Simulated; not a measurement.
# GaAs (P6_3mc): relaxation of cell and atoms with PBE+D3(BJ)

Aim: the relaxation of cell and atoms of GaAs with PBE+D3(BJ).

Everything below comes from runs of the program. Logs are shortened: lines on timing, memory, paths and dates and some standing lists are left out, and cuts for length are marked.

## (1) The crystal as given

It takes space group P6_3mc (No. 186, hexagonal). Conventional cell: a = 3.994 Å, b = 3.994 Å, c = 6.586 Å, α = 90.00°, β = 90.00°, γ = 120.00°. As (site symmetry 3m) has 4 Ga at 2.45 to 2.46 Å as nearest neighbours. Ga (site symmetry 3m) has 4 As at 2.45 to 2.46 Å as nearest neighbours.

Measurements of this composition are mostly on another form, of space group No. 216.

## (2) Relaxation of cell and atoms, PBE+D3(BJ)

Contents of input.yaml:

```yaml
crystal:
  lattice:
    - [3.9935904432, 0.0, 0.0]
    - [-1.9967952216, 3.4585507761, 0.0]
    - [0.0, 0.0, 6.58610919]
  atoms:
    - { symbol: As, position: [0.6666666667, 0.3333333333, 0.8740159] }
    - { symbol: As, position: [0.3333333333, 0.6666666667, 0.3740159] }
    - { symbol: Ga, position: [0.6666666667, 0.3333333333, 0.4999841] }
    - { symbol: Ga, position: [0.3333333333, 0.6666666667, 0.9999841] }
hamiltonian:
  xc: pbe
  pseudopotentials: { kind: paw }
  dispersion: d3bj
kpoints:
  mp_grid: { grid: [8, 8, 4] }
scf:
  occupations: { method: fermi_dirac, width: 0.05 }
output:
  forces: true
  stress: true
relax:
  f_tol: 0.01
  max_steps: 40
  cell: { stress_tol: 0.05 }
```

Potentials or basis: built-in PAW.

Command:

```sh
> dft run input.yaml --threads 2 --pin off --max-ram 5120MiB --backend cpu --events-out ev --progress --plain --runs-dir out
```

The program printed:

```text
Warning: RAYON_NUM_THREADS=2 ignored (pool sized by the plan → 2); use --threads N
Engine: dft, x86_64-unknown-linux-gnu
Pseudopotentials: kind: paw
Pseudopotential: As, paw, valence charge 15, recommended cutoff 420 eV (normal), As.paw
Pseudopotential: Ga, paw, valence charge 13, recommended cutoff 420 eV (normal), Ga.paw
Functional definition: PBE
  parameter kappa = 0.804
  parameter beta = 0.06672455060314922
  exchange = pbe_x(kappa = kappa, mu = beta*pi^2/3)
  correlation = pbe_c(beta = beta)
Crystal: 4 atoms, lattice volume = 90.968 Å³
Basis set: ecut = 420 eV, 1763 PW (Γ), exchange–correlation on 54×54×90 points (8 copies of the dense FFT grid, shifted against one another)
Bands: 34, of which v1, the nominal top of the filled ones, is band 28 counted from 1 (27 counted from 0)
Symmetry: 12 space group operations
Space group: P63mc (ITA 186), of the structure as read, at distance tolerance 4.5e-5 Å
k-points: 30 of 256 (time reversal used)
Non-local potential: As, projectors of the file, l = 0: 2, l = 1: 2, l = 2: 3, l = 3: 1
Non-local potential: Ga, projectors of the file, l = 0: 2, l = 1: 2, l = 2: 3, l = 3: 1
PAW form: soft (Blöchl's): semilocal exchange-correlation on the pseudo side does not see the compensation charge
PAW one-centre angular grid: As, 590 points (default); XC on 64 Gauss nodes
PAW one-centre angular grid: Ga, 590 points (default); XC on 64 Gauss nodes
Initial density: superposition of atomic densities (neutral atoms: chi_scale 0, normalization atom), corrected by the library's trained network
Initial wavefunctions: pseudopotential atomic-orbital guess
Functional: x = pbe(κ = 0.804, μ = 0.2195149727645171), c = pbe(β = 0.06672455060314922)
SCF iter   1: F=—  HF=-17280.927651 eV  |F-HF|=—  |Δ(HF+E_count)|=         —  Δρ=1.59e-3  dr2=3.72e-3  ethr=1.77e-3  ⟨swp⟩=6.0  Hψ=3927  notcnv=0
preconditioner: auto → Resta (q_TF=auto, 2.516 Å⁻¹)  ε∞=3.5  [insulator: Δε(μ)=0.461 eV  Ē_g=14.629 eV  σ=0.050 eV  W_gap=0.98  n_scr=22 (ndim 8)  ℏωp=23.4 eV  f_vac=0.083  D(μ)=0.00/eV (n_scr^D=0)  ε∞_Penn≈3.5]
SCF iter   2: F=—  HF=-17280.925250 eV  |F-HF|=—  |Δ(HF+E_count)|=   2.40e-3  Δρ=8.94e-4  dr2=8.59e-4  ethr=6.65e-6  ⟨swp⟩=2.1  Hψ=1757  notcnv=0  defer=1
SCF iter   3: F=—  HF=-17280.925094 eV  |F-HF|=—  |Δ(HF+E_count)|=   1.56e-4  Δρ=3.81e-4  dr2=2.17e-4  ethr=1.53e-6  ⟨swp⟩=2.0  Hψ=1510  notcnv=0  defer=1
SCF iter   4: F=—  HF=-17280.925126 eV  |F-HF|=—  |Δ(HF+E_count)|=   3.22e-5  Δρ=1.62e-4  dr2=2.59e-5  ethr=3.87e-7  ⟨swp⟩=2.0  Hψ=1224  notcnv=0  defer=1
SCF iter   5: F=—  HF=-17280.925132 eV  |F-HF|=—  |Δ(HF+E_count)|=   5.92e-6  Δρ=4.77e-5  dr2=2.37e-6  ethr=4.62e-8  ⟨swp⟩=2.0  Hψ=1528  notcnv=0  defer=1
SCF iter   6: F=-17280.925134 eV  HF=-17280.925133 eV  |F-HF|=6.78e-8  |Δ(HF+E_count)|=   1.22e-6  Δρ=7.86e-6  dr2=5.95e-8  ethr=1.79e-10  ⟨swp⟩=3.0  Hψ=4344  notcnv=0
SCF 1 converged in 6 iterations: F = -17280.925134 eV  dr2 = 5.95e-8
relax step   1: F+E_penalty+E_count = -17280.92513355 eV  Δ(F+E_penalty+E_count) = +0.000e0 eV  max|allowed force component| = 1.772e-2 eV/Å  Δτ_max = 0.0000 Å  P = +0.309 GPa  Ω = 90.968 Å³  (6 SCF iters, dr2 threshold 1.00e-7 eV, accepted)
Crystal: 4 atoms, lattice volume = 91.316 Å³
Initial density: handed on by an earlier stage of this run
Initial wavefunctions: those handed on with the density
iter 1 solved again at ethr=5.09e-8 eV; its pass at ethr=3.10e-3 eV (dr2=2.85e-5 eV) is discarded
SCF iter   1: F=—  HF=-17280.925485 eV  |F-HF|=—  |Δ(HF+E_count)|=         —  Δρ=1.77e-4  dr2=2.69e-5  ethr=5.09e-8  ⟨swp⟩=2.0  Hψ=4598  notcnv=0
preconditioner: auto → Resta (q_TF=auto, 2.515 Å⁻¹)  ε∞=3.6  [insulator: Δε(μ)=0.437 eV  Ē_g=14.599 eV  σ=0.050 eV  W_gap=0.97  n_scr=22 (ndim 8)  ℏωp=23.3 eV  f_vac=0.078  D(μ)=0.01/eV (n_scr^D=0)  ε∞_Penn≈3.6]
SCF iter   2: F=—  HF=-17280.925471 eV  |F-HF|=—  |Δ(HF+E_count)|=   1.35e-5  Δρ=1.05e-4  dr2=1.11e-5  ethr=4.80e-8  ⟨swp⟩=1.0  Hψ=1020  notcnv=0
SCF iter   3: F=—  HF=-17280.925473 eV  |F-HF|=—  |Δ(HF+E_count)|=   1.87e-6  Δρ=2.15e-5  dr2=5.28e-7  ethr=1.97e-8  ⟨swp⟩=3.0  Hψ=1874  notcnv=0
SCF iter   4: F=-17280.925473 eV  HF=-17280.925473 eV  |F-HF|=1.78e-7  |Δ(HF+E_count)|=   2.31e-8  Δρ=1.24e-5  dr2=1.19e-7  ethr=4.98e-10  ⟨swp⟩=4.0  Hψ=3659  notcnv=0
SCF 2 converged in 4 iterations: F = -17280.925473 eV  dr2 = 1.19e-7
relax step   2: F+E_penalty+E_count = -17280.92547325 eV  Δ(F+E_penalty+E_count) = -3.397e-4 eV  max|allowed force component| = 2.236e-3 eV/Å  Δτ_max = 0.0010 Å  P = +0.046 GPa  Ω = 91.316 Å³  energy of the carried Pulay correction = -7.419e-5 eV  (4 SCF iters, dr2 threshold 2.79e-7 eV, accepted)
Crystal: 4 atoms, lattice volume = 91.382 Å³
Basis set: ecut = 420 eV, 1787 PW (Γ), exchange–correlation on 54×54×90 points (8 copies of the dense FFT grid, shifted against one another)
iter 1 solved again at ethr=3.21e-9 eV; its pass at ethr=3.10e-3 eV (dr2=1.80e-6 eV) is discarded
SCF iter   1: F=—  HF=-17280.925485 eV  |F-HF|=—  |Δ(HF+E_count)|=         —  Δρ=4.63e-5  dr2=2.13e-6  ethr=3.21e-9  ⟨swp⟩=2.4  Hψ=4849  notcnv=0
preconditioner: auto → Resta (q_TF=auto, 2.514 Å⁻¹)  ε∞=3.5  [insulator: Δε(μ)=0.433 eV  Ē_g=14.597 eV  σ=0.050 eV  W_gap=0.97  n_scr=22 (ndim 8)  ℏωp=23.3 eV  f_vac=0.078  D(μ)=0.01/eV (n_scr^D=0)  ε∞_Penn≈3.5]
SCF iter   2: F=—  HF=-17280.925471 eV  |F-HF|=—  |Δ(HF+E_count)|=   1.33e-5  Δρ=2.72e-5  dr2=8.38e-7  ethr=3.21e-9  ⟨swp⟩=1.3  Hψ=1040  notcnv=0
SCF iter   3: F=—  HF=-17280.925472 eV  |F-HF|=—  |Δ(HF+E_count)|=   2.39e-7  Δρ=7.26e-6  dr2=4.85e-8  ethr=1.50e-9  ⟨swp⟩=3.0  Hψ=1570  notcnv=0
SCF iter   4: F=—  HF=-17280.925472 eV  |F-HF|=—  |Δ(HF+E_count)|=   2.16e-9  Δρ=3.39e-6  dr2=1.42e-8  ethr=1.90e-11  ⟨swp⟩=4.3  Hψ=3702  notcnv=0
SCF iter   5: F=-17280.925472 eV  HF=-17280.925472 eV  |F-HF|=1.70e-9  |Δ(HF+E_count)|=   2.03e-8  Δρ=8.97e-7  dr2=1.03e-9  ethr=1.90e-11  ⟨swp⟩=4.0  Hψ=3426  notcnv=0
SCF 3 converged in 5 iterations: F = -17280.925472 eV  dr2 = 1.03e-9
relax step   3: F+E_penalty+E_count = -17280.92547173 eV  Δ(F+E_penalty+E_count) = +1.525e-6 eV  max|allowed force component| = 9.051e-4 eV/Å  Δτ_max = 0.0002 Å  P = -0.002 GPa  Ω = 91.382 Å³  energy of the carried Pulay correction = -8.822e-5 eV  (5 SCF iters, dr2 threshold 1.06e-8 eV, accepted)
Initial wavefunctions: pseudopotential atomic-orbital guess (no wavefunctions were taken with the density)
iter 1 solved again at ethr=2.82e-7 eV; its pass at ethr=3.10e-3 eV (dr2=1.58e-4 eV) is discarded
SCF iter   1: F=—  HF=-17280.925303 eV  |F-HF|=—  |Δ(HF+E_count)|=         —  Δρ=1.28e-4  dr2=3.13e-7  ethr=2.82e-7  ⟨swp⟩=2.5  Hψ=5977  notcnv=0
SCF iter   2: F=—  HF=-17280.925492 eV  |F-HF|=—  |Δ(HF+E_count)|=   1.89e-4  Δρ=6.49e-5  dr2=8.95e-8  ethr=5.59e-10  ⟨swp⟩=2.1  Hψ=1566  notcnv=0
SCF iter   3: F=—  HF=-17280.925559 eV  |F-HF|=—  |Δ(HF+E_count)|=   6.71e-5  Δρ=5.97e-6  dr2=7.13e-9  ethr=1.60e-10  ⟨swp⟩=2.0  Hψ=1553  notcnv=0
SCF iter   4: F=—  HF=-17280.925559 eV  |F-HF|=—  |Δ(HF+E_count)|=   3.96e-7  Δρ=5.84e-7  dr2=2.10e-10  ethr=1.27e-11  ⟨swp⟩=2.0  Hψ=1560  notcnv=0
SCF iter   5: F=—  HF=-17280.925559 eV  |F-HF|=—  |Δ(HF+E_count)|=   3.02e-9  Δρ=2.51e-7  dr2=6.39e-11  ethr=1.00e-12  ⟨swp⟩=4.1  Hψ=3664  notcnv=0
SCF iter   6: F=-17280.925559 eV  HF=-17280.925559 eV  |F-HF|=2.18e-11  |Δ(HF+E_count)|=  5.38e-10  Δρ=8.52e-8  dr2=9.17e-12  ethr=1.00e-12  ⟨swp⟩=4.0  Hψ=3661  notcnv=0
SCF 4 converged in 6 iterations: F = -17280.925559 eV  dr2 = 9.17e-12
relax step   4: F+E_penalty+E_count = -17280.92555943 eV  Δ(F+E_penalty+E_count) = -8.770e-5 eV  max|allowed force component| = 9.007e-4 eV/Å  Δτ_max = 0.0000 Å  P = -0.002 GPa  Ω = 91.382 Å³  stress off target by 8.70e-3 GPa  SCF on the basis re-selected at this cell (its energy is not comparable with the rows above)  (6 SCF iters)
basis re-selected at this cell: Δ(F+E_penalty+E_count) = -8.770e-5 eV, ΔP = +0.000 GPa vs the last step (what re-selecting the basis moved, of the pressure what is left beyond the Pulay correction that the steps carried, after the strain that the cell walked since its last selection, with what the two solves' SCF thresholds leave and, on support functions, any second-order correction that the steps lacked; it is no measure of the basis error at this ecutwfc). This SCF's stress stands 8.70e-3 GPa from its target on what of the cell is left free (relax.cell.stress_tol is 5.00e-2 GPa) and its largest allowed force component is 9.01e-4 eV/Å (relax.f_tol is 1.00e-2 eV/Å): within both
SCF converged after 6 iterations
Free energy (F): -17280.925559 eV
Harris-Foulkes:  -17280.925559 eV  (|F-HF|=2.18e-11)
Internal energy: -17280.925477 eV  (E = F + TS)
E sigma→0 (E₀):  -17280.925518 eV
Entropy (-TS):   -0.000082 eV (-0.021 meV/atom)
Fermi energy:    8.364742 eV
--- Per-component energies (eV) ---
  E_band       = -631.257867
  E_kinetic    = 438.382565
  E_local      = -7878.171009  (includes V_loc(G=0)·N_el)
  E_nonlocal   = -491.415053
  E_hartree    = 3967.064953
  E_xc         = -296.634224
  E_vxc        = -274.590436  (∫ρ·V_xc dr)
  E_paw        = -7648.821715  (= ΣΔE_a)
  E_vpaw       = -359.593620  (= ΣTr[D̂ρ^β])
  E_aug_tail   = -0.000231  (compensation charges beyond the density's cutoff)
  E_ewald      = -5370.049560
  E_disp       = -1.281203  (pairwise vdW)
  E_smearing   = -0.000082  (= −TS)
  E_closure    = -0.000000  (closes the sum)
  Σ components = -17280.925559   (vs F -17280.925559, Δ=0.00e0)
--- Forces (eV/Å), atoms counted from 1 ---
  atom   1  As     0.00000000     0.00000000    -0.00090066
  atom   2  As     0.00000000    -0.00000000    -0.00090066
  atom   3  Ga    -0.00000000     0.00000000     0.00090065
  atom   4  Ga    -0.00000000    -0.00000000     0.00090065
  max |Σ_I F_I| component: 2.01e-8 eV/Å
--- Stress (GPa, compression-positive) ---
       -0.006927      -0.000000       0.000000
        0.000000      -0.006927       0.000000
        0.000000       0.000000       0.008704
  P = ⅓ Tr σ = -0.0017 GPa (-0.017 kbar)
--- Relaxed structure (3 steps of the walk, 3 accepted, 1 SCFs on fresh bases) ---
  F+E_penalty+E_count = -17280.92555943 eV   max|allowed force component| = 9.007e-4 eV/Å   (the final SCF, on the basis selected at the relaxed cell)
  cell:  # Å, volume = 91.3817 Å³
    - [3.999828849408465, 0.0, 0.0]
    - [-1.9999144247042324, 3.463953394377612, 0.0]
    - [0.0, 0.0, 6.595469499991463]
  atoms:
    - { symbol: As, position: [0.6666666666666666, 0.3333333333333333, 0.8738983695237341] }
    - { symbol: As, position: [0.3333333333333333, 0.6666666666666666, 0.3738983695237342] }
    - { symbol: Ga, position: [0.6666666666666666, 0.3333333333333333, 0.500101630476266] }
    - { symbol: Ga, position: [0.3333333333333333, 0.6666666666666666, 1.0001016304762662] }
```

Wall time 7.3 s (2 threads of Intel Xeon 6975P-C (Granite Rapids), shared host); peak memory 0.43 GiB.

Results:

- Free energy: -17280.9256 eV
- Relaxed volume: 22.85 Å³/atom
- Relaxed cell: a = 4.000 Å, b = 4.000 Å, c = 6.595 Å, α = 90.00°, β = 90.00°, γ = 120.00°
- Space group after relaxing (to 0.05 Å): P6_3mc (No. 186)
- Energy gained by relaxing: 0.1 meV/atom
- Ionic steps: 4
- Pressure after relaxing: 0.0 GPa
- Band gap on the k mesh: 0.43 eV

Step by step:
```tsv
step	energy change (eV)	largest force (eV/Å)	volume (Å³)
1	0.0000	0.0177	90.97
2	-0.0003	0.0022	91.32
3	-0.0003	0.0009	91.38
4	-0.0004	0.0009	91.38
```

Final structure:
```
As Ga
1.0
     3.99983    0.00000    0.00000
    -1.99991    3.46395    0.00000
     0.00000    0.00000    6.59547
As Ga
2 2
Direct
  0.66667 0.33333 0.87390
  0.33333 0.66667 0.37390
  0.66667 0.33333 0.50010
  0.33333 0.66667 0.00010
```

Caveat: the plane-wave basis is chosen anew once the cell has moved, so the energies of steps on either side of that aren't comparable.
